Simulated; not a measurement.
# Phonons of TlI (Pm-3m)

```
CELL_PARAMETERS angstrom
4.13340 0.00000 0.00000
0.00000 4.13340 0.00000
0.00000 0.00000 4.13340
ATOMIC_POSITIONS crystal
Tl 0.00000 0.00000 0.00000
I 0.50000 0.50000 0.50000
```

Unless marked otherwise, the numbers come from PBEsol, all-electron LAPW, scalar-relativistic. k mesh 6×6×6, fixed occupations, basis error target 0.5 meV/atom. The cell was relaxed by PAW under this functional, which moved its volume by -5 % from the database entry's.

Atoms are displaced by 0.01 Å in the smallest supercells that hold the wave vectors of a 2×2×2 mesh. Negative values stand for unstable modes. The zone centre has no LO-TO term.

Question: What are the phonon energies at the solved wave vectors, in cm⁻¹?

Answer: 

```json
{"q": "0.000 0.000 0.000", "point": "Gamma", "modes (cm⁻¹)": "32.4 (×3)"}
{"q": "0.500 0.000 0.000", "point": "X", "modes (cm⁻¹)": "22.1 (×2), 40.3 (×2), 59.0, 83.0"}
{"q": "0.500 0.500 0.000", "point": "M", "modes (cm⁻¹)": "17.5, 24.4, 31.6 (×2), 57.4 (×2)"}
{"q": "0.500 0.500 0.500", "point": "R", "modes (cm⁻¹)": "37.1 (×3), 71.3 (×3)"}
```

Question: Is the structure dynamically stable at these wave vectors?

Answer: Yes, no mode is unstable there, though one zone-boundary mode is very soft; wave vectors off this mesh aren't tested.

Question: How do the optical zone-centre modes decompose, and which are active?

Answer: Point group m-3m: Γ_opt = T1u.

```
label  cm⁻¹  activity    mostly
  T1u  32.4        IR  I (62 %)
```

Question: How well do frozen-core PAW files reproduce these all-electron values?

Answer: With a cutoff of 420 eV and displacements of 0.0025 Å, the r.m.s. difference over the modes is 0.0 cm⁻¹; the largest difference is 24.3 (PAW) against 24.4 cm⁻¹ (LAPW).

Question: The cell is scaled evenly to 69.207 and 72.032 Å³ (from 70.619), with free atoms relaxed and the shape held. What are the mode Grüneisen parameters γ = −d ln ω/d ln V?

Answer: For the highest mode, 85.9 cm⁻¹ in the small cell and 80.3 in the large one give γ ≈ 1.69. From the change of the dynamical matrix on each mode:

```json
{"point": "Gamma", "cm⁻¹": "32.4", "γ": "7.75"}
{"point": "X", "cm⁻¹": "22.1", "γ": "6.03"}
{"point": "X", "cm⁻¹": "40.3", "γ": "3.89"}
{"point": "X", "cm⁻¹": "59.0", "γ": "1.44"}
{"point": "X", "cm⁻¹": "83.0", "γ": "1.68"}
{"point": "M", "cm⁻¹": "31.6", "γ": "0.92"}
{"point": "M", "cm⁻¹": "57.4", "γ": "3.29"}
{"point": "R", "cm⁻¹": "37.1", "γ": "2.84"}
{"point": "R", "cm⁻¹": "71.3", "γ": "2.13"}
```

Question: Linear response on PAW files adds the field. What are the dielectric tensor, the Born charges and the LO shift?

Answer: ε∞ = (7.70, 7.70, 7.70) along x, y, z with local fields. Born charges (xx, yy, zz): Tl1 (2.29, 2.29, 2.29); I2 (-2.29, -2.29, -2.29). The highest zone-centre mode lies at 32.3 cm⁻¹ without the macroscopic field and at 84.1 cm⁻¹ with it, for q along x. Lyddane-Sachs-Teller then gives ε₀ = ε∞ (ω_LO/ω_TO)² = 52.33. With the ions free to follow the field, the program's ε₀ is (52.33, 52.33, 52.33). It goes as 1/ω² of soft polar modes here, so it is very sensitive to volume and functional.

Limits of these numbers: no spin-orbit coupling on heavy atoms; a very soft zone-boundary mode, near an instability or sensitive to the mesh; the frozen-core PAW files of the compared runs were fitted under PBE, their cores solved anew for this functional; field response not resolved by the mesh; modes that are unstable or so soft that |γ| passes 8 are left out of the Grüneisen table, since γ diverges as ω goes to zero; semilocal gaps are low, and ε∞ tends to come out large.

Timing: 3 of the runs behind this (PBEsol phonon) took 40 s to 7.7 min of wall time each, on one thread of Arm Neoverse V2. Launch command: `dft run input.yaml --threads 1 --pin off --max-ram 3072MiB --backend cpu --events-out ev --progress --plain --runs-dir out`. The hosts were shared, so the times are rough. The program was a development build.
